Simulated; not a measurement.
Crystal: BW2.

```
CELL_PARAMETERS angstrom
-2.78400 2.78400 2.37200
2.78400 -2.78400 2.37200
2.78400 2.78400 -2.37200
ATOMIC_POSITIONS crystal
W 0.83080 0.66920 0.50000
W 0.33080 0.83080 0.16160
W 0.16920 0.33080 0.50000
W 0.66920 0.16920 0.83840
B 0.75000 0.75000 0.00000
B 0.25000 0.25000 0.00000
```

Base run:

| Item | Value |
| --- | --- |
| Program | unnamed code |
| Functional | PBEsol |
| Potentials or basis | all-electron LAPW, scalar-relativistic |
| Cutoff | 284 eV |
| Density cutoff | 1138 eV |
| Basis error allowed | 0.002 eV/atom |
| k mesh | 7 × 7 × 7 |
| Occupations | fermi-dirac, width 0.05 eV |
| Spin | no spin polarisation |

Its results: pressure -3.4 GPa; largest force 0.106 eV/Å.

Problem. The run is repeated on the same cell with these changes: functional from PBEsol to LDA. What comes out?

Solution. Pressure -9.3 GPa; largest force 0.145 eV/Å.

LDA binds more tightly than PBEsol, so the same cell stands under less pressure.

Not every run made on this cell is shown here.

Wall time of the runs with 6 atoms in the input: LDA band structure, 26 s; PBEsol band structure, 27 s. They ran on 4 threads of Intel Xeon 6975P-C (Granite Rapids). Each time covers all that its run computed. The hosts were shared with other jobs. The program was a development build.
